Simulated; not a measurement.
An adatom of Na (last atom) in a relaxed place, one a cell, on the (001) face of C; held atoms: 1, 2, 3, 4, 5, 6, 7, 8:

```
C Na
1.0
     4.92996    0.00000    0.00000
    -2.46498    4.26947    0.00000
     0.00000    0.00000   25.73843
C Na
24 1
Direct
  0.00000 0.00000 0.33025
  0.00000 0.50000 0.33025
  0.50000 0.00000 0.33025
  0.50000 0.50000 0.33025
  0.16667 0.33333 0.33025
  0.16667 0.83333 0.33025
  0.66667 0.33333 0.33025
  0.66667 0.83333 0.33025
  0.99904 0.99952 0.46099
  0.99904 0.49951 0.46099
  0.49904 0.99951 0.46099
  0.49904 0.49951 0.46099
  0.33237 0.16618 0.46101
  0.33237 0.66618 0.46101
  0.83237 0.16618 0.46101
  0.83237 0.66618 0.46101
  0.99955 0.99990 0.59203
  0.99955 0.49965 0.59203
  0.49951 0.99975 0.59207
  0.49934 0.49967 0.59205
  0.16617 0.33308 0.59210
  0.16631 0.83316 0.59205
  0.66607 0.33293 0.59207
  0.66607 0.83314 0.59207
  0.85976 0.67998 0.72755
```

All numbers below come from DFT PBE+D3(BJ), scalar-relativistic, plane waves, PAW. Cutoff 420 eV; k points 6×6×1 on the computed 25-atom cell (Γ-centred); Gaussian smearing, width 0.10 eV; no spin polarisation. A dipole correction removes the field between periodic images along c.

It hops 1.23 Å to the relaxed place at (0.839, 0.920) in fractions of a and b. The path is a climbing-image nudged elastic band with five inner images; energies are free energies at this smearing.

Problem. How high is the barrier for this hop?

Solution. 0.00 eV forward and 0.00 eV backward (no barrier beyond the rise to the end).

| image | path length, all atoms (Å) | E − E_start (eV) | adatom x (Å) | y (Å) | height over the top atom (Å) |
| --- | --- | --- | --- | --- | --- |
| 0 | 0.00 | 0.000 | 2.56 | 2.90 | 3.49 |
| 1 | 0.21 | 0.000 | 2.45 | 3.07 | 3.49 |
| 2 | 0.41 | 0.001 | 2.33 | 3.24 | 3.49 |
| 3 | 0.62 | 0.002 | 2.22 | 3.41 | 3.49 |
| 4 | 0.82 | 0.003 | 2.10 | 3.59 | 3.50 |
| 5 | 1.03 | 0.004 | 1.99 | 3.76 | 3.50 |
| 6 | 1.24 | 0.004 | 1.87 | 3.93 | 3.50 |

Other mechanisms, such as exchange with a surface atom, weren't sought.

Cost: 1 run of about 16 core-minutes, on Arm Neoverse V2 (shared hosts).